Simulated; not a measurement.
# SnS2: a single-point run

Wanted: a converged single-point run for SnS2, and a check of what comes out. The structure is shown as the input types it.

Program: an electronic-structure code. Level of theory: density functional or hybrid calculation with the settings of its input, plane waves (as first typed). These are calculated values, not measurements.

## 1. Starting point

It takes space group P6_3mc (No. 186, hexagonal). Conventional cell: a = 3.661 Å, b = 3.661 Å, c = 11.940 Å, α = 90.00°, β = 90.00°, γ = 120.00°. Around Sn (site symmetry 3m) lie 6 S at 2.57 Å. S (site symmetry 3m) is surrounded by 3 Sn at 2.57 Å.

As a file:

```
CELL_PARAMETERS angstrom
3.66087 0.00000 0.00000
-1.83043 3.17041 0.00000
0.00000 0.00000 11.93995
ATOMIC_POSITIONS crystal
Sn 0.33333 0.66667 0.62504
Sn 0.66667 0.33333 0.12504
S 0.66667 0.33333 0.74761
S 0.33333 0.66667 0.24761
S 0.00000 0.00000 0.00236
S 0.00000 0.00000 0.50236
```

## 2. The calculation

The input, input.yaml:

```yaml
crystal:
  lattice:
    - [3.6608685894, 0.0, 0.0]
    - [-1.8304342947, 3.1704051983, 0.0]
    - [0.0, 0.0, 11.9399500429]
  atoms:
    - { symbol: Sn, position: [0.3333333333, 0.6666666667, 0.6250356553] }
    - { symbol: Sn, position: [0.6666666667, 0.3333333333, 0.1250356553] }
    - { symbol: S, position: [0.6666666667, 0.3333333333, 0.7476054851] }
    - { symbol: S, position: [0.3333333333, 0.6666666667, 0.2476054851] }
    - { symbol: S, position: [0.0, 0.0, 0.0023608594] }
    - { symbol: S, position: [0.0, 0.0, 0.5023608594] }
kpoints:
  mp_grid: { grid: [6, 6, 2] }
hamiltonian:
  xc: pbe
scf:
  occupations: { method: fixed }
  n_extra_bands: 5
  max_iter: 92
output:
  forces: true
  stress: true
  eigenvalues: true
basis:
  ecutwfc: 160
```

The run is started by

```
$ dft run input.yaml --threads 4 --pin off --max-ram 4608MiB --backend cpu --events-out ev --progress --plain --runs-dir out
```

**Question.** How will this run end, and is anything wrong with its input?

The program finished normally, with warnings (cutoff below recommended). Its log warns: «basis.ecutwfc = 160 eV is below the records' recommended 420 eV ...»

In the input, basis.ecutwfc is 160. The cutoff lies far under what these potentials need. The potentials' recommended cutoff is 420 eV.

Run again and compare: delete basis.ecutwfc (the default then holds).

Cost: of two timed runs behind this (inputs of 6 atoms), the shorter needed 1.6 s of wall time and the longer 3.6 s, on 4 threads of Intel Xeon at 2.5 GHz (Skylake/Cascade Lake). For example: PBE single point, 3.6 s. The hosts were shared, so the times are rough. The program was a development build.
